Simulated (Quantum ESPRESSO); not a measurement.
# CuO: equation of state with LDA

Crystal: CuO.

```
CELL_PARAMETERS angstrom
1.99097 -2.15355 0.00000
1.99097 2.15355 0.00000
0.00000 0.00000 5.15593
ATOMIC_POSITIONS crystal
Cu 0.50000 0.00000 0.00000
Cu 0.00000 0.50000 0.50000
O 0.50000 0.50000 0.25000
O 0.50000 0.50000 0.75000
```

Measurements of this composition are mostly on another form, of space group No. 15.

| Property | Result |
| --- | --- |
| Program | Quantum ESPRESSO 7.5 |
| Task | equation of state |
| Functional | LDA |
| Potentials or basis | GBRV 1.5 LDA |
| Cutoff | 762 eV |
| Density cutoff | 6095 eV |
| k mesh | 9 × 9 × 5 |
| Occupations | fermi-dirac, width 0.05 eV |
| Spin | no spin polarisation |
| Form of the LDA correlation | PZ81 |
| Mixing beta | 0.5 |
| Most SCF iterations | 120 |
| SCF threshold | 8e-10 Ry |

The equilibrium volume is 10.35 Å³/atom (rough: see the caveat). The bulk modulus at fixed shape and positions is 194 GPa (rough).

Energy against volume, from the lowest point:
```csv
volume (Å³/atom),energy (meV/atom)
10.390,0.00
10.611,3.83
10.832,12.62
11.053,25.78
11.274,42.82
11.496,63.29
11.717,86.77
```

All runs of the series together: 6.5 min on 2 threads of Intel(R) Xeon(R) 6975P-C (Granite Rapids), with other jobs on the host.

Caveat: the minimum lies near or beyond the end of the volumes run; the cell was scaled at fixed shape and fractional positions, which overstates the stiffness of a crystal with free parameters, most of all of layers and chains; the run has no spin polarisation.
